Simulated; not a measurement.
BaMg2P2 (P-3m1) from a database structure, relaxed with r2SCAN: it is trigonal, P-3m1 (No. 164); conventional cell a = 4.368 Å, c = 7.606 Å, 25.13 Å³ an atom. Ba is surrounded by 6 P at 3.29 Å; Mg is surrounded by 4 P at 2.62–2.63 Å; P is surrounded by 4 Mg at 2.62–2.63 Å and 3 Ba at 3.29 Å. The primitive cell holds 5 atoms in 125.67 Å³. The values are computed, spin-unpolarised, and not measurements.

Computed values: PBE gives a gap of 1.17 eV and PBE0 (25 % exact exchange) 2.44 eV; one over PBE's mean ε∞ is 0.121. HSE06 (6×6×2) gives a least gap of 1.79 eV and a least direct gap of 2.49 eV.

**What is the density?** The cell holds 1 Ba, 2 Mg, 2 P: M = 1×137.327 + 2×24.305 + 2×30.974 = 247.89 u in V = 125.67 Å³. ρ = 1.66054 × M/V = 1.66054 × 247.89/125.67 = 3.275 g/cm³, for the static r2SCAN lattice.

**Taking the gap as linear in the share of unscreened exchange, estimate the gap of the hybrid whose share is 1/ε∞.** The slope is (2.44 − 1.17)/0.25 = 5.08 eV per unit share, so E_g ≈ 1.17 + 5.08 × 0.121 = 1.78 eV. The run with that share gives 1.77 eV (6×6×2 mesh), -0.01 eV from the straight line.

**At what wavelength does absorption set in by HSE06, excitons left aside?** λ = 1239.84 eV nm/E: 693 nm for the least gap, where it needs phonons and is weak, and 498 nm for direct transitions. The direct edge lies in the visible range.

Spin-orbit coupling is left out.

The meshes of the hybrids are coarse, so their gaps aren't converged to the digits shown.

Cost: 8 timed runs behind this (inputs of 5 atoms) needed 4 s to 2.1 min of wall time each (median 33 s), on 4 threads of Arm Neoverse V2. Of these: PBE band structure, 4.9 s; PBE relaxation, 6 s; r2SCAN relaxation, 9.6 s; HSE06 single point, 57 s; PBE0 single point, 58 s. This isn't a like-for-like benchmark. The hosts were shared, so the times are rough. The program was a development build.
